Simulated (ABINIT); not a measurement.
The system is YN.

```
Y N
1.0
     0.00000    2.64799    2.64799
     2.64799    0.00000    2.64799
     2.64799    2.64799    0.00000
Y N
1 1
Direct
  0.00000 0.00000 0.00000
  0.25000 0.25000 0.25000
```

The cell comes from a database or a generator and needn't be the stable form of this composition.

Base run:

| Item | Value |
| --- | --- |
| Program | ABINIT 10.8.3 (patched build) |
| Functional | PBEsol |
| Potentials or basis | JTH PAW PBE v2.0 |
| Cutoff | 707 eV |
| k mesh | 9 × 9 × 9 |
| Occupations | fermi-dirac, width 0.05 eV |
| Spin | no spin polarisation |

Its results: band gap on the k mesh 2.00 eV, indirect (least direct gap 2.25 eV); pressure -4.5 GPa.

Problem. The run is repeated on the same cell with these changes: functional from PBEsol to r2SCAN; cutoff from 707 eV to 844 eV; fine-grid cutoff from 1306.15 eV to 1442.2 eV. What comes out?

Solution. Band gap on the k mesh 2.46 eV, indirect (least direct gap 2.66 eV); pressure 1.0 GPa.

Caveats: the PAW data sets were made with another functional, which shifts forces and pressure a little.

A k mesh can miss the band edges.

Wall time of the runs with 2 atoms in the input: PBEsol band structure, 34 s; r2SCAN band structure, 2 min. They ran on one thread of AMD EPYC 9R45 (Zen 5). Launch command: `abinit run.abi > log 2>&1`. This isn't a like-for-like benchmark. The hosts were shared with other jobs, which can slow a run.
